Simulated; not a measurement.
## IrPt under changes of volume

One of the cells (15.111 Å³/atom); the others are scaled copies at fixed shape and fractional positions:

```
Pt Ir
1.0
     1.39242    0.80392    4.49970
    -1.39242    0.80392    4.49970
     0.00000   -1.60783    4.49970
Pt Ir
1 1
Direct
  0.50000 0.50000 0.50000
  0.00000 0.00000 0.00000
```

The cell comes from a database or a generator and needn't be the stable form of this composition.

```yaml
Program: an electronic-structure code
Functional: r2SCAN
Potentials_or_basis: all-electron LAPW, scalar-relativistic
Cutoff: 271 eV (chosen from the basis error)
Basis_error_allowed: 0.001 eV/atom
k_mesh: 11 × 11 × 11
Occupations: fermi-dirac, width 0.05 eV
Spin: no spin polarisation
```

| volume (Å³/atom) | energy over the lowest point (meV/atom) | pressure (GPa) |
| --- | --- | --- |
| 14.204 | 20.34 | 13.1 |
| 14.506 | 3.28 | 5.3 |
| 14.809 | 0.00 | -1.5 |
| 15.111 | 8.85 | -7.6 |
| 15.413 | 28.35 | -12.8 |
| 15.715 | ? | ? |
| 16.017 | 94.33 | -21.6 |

Task: What does the run at 15.715 Å³/atom give?

Result: Energy over the lowest point 57.24 meV/atom; pressure -17.5 GPa.

Worked out: A Birch-Murnaghan fit of order 3 (a polynomial in V^(-2/3)) to the other rows has its minimum at 14.73 Å³/atom with B0 = V·E''(V) = 323 GPa and B' = 5.2 at fixed shape and positions, which overstates the stiffness. It gives 57.22 meV/atom at 15.715 Å³/atom, against the run's 57.24, and -dE/dV = -17.6 GPa, against -17.5.

Energies are extrapolated to zero smearing.

Run times: 7 timed runs behind this (r2SCAN single point; inputs of 2 atoms) needed 39 to 48 s of wall time each (median 42 s), on one thread of AMD EPYC 9R45 (Zen 5). Launch command: `dft run input.yaml --threads 1 --pin off --max-ram 3072MiB --backend cpu --events-out ev --progress --plain --runs-dir out`. The hosts were shared, so the times are rough. The program was a development build.
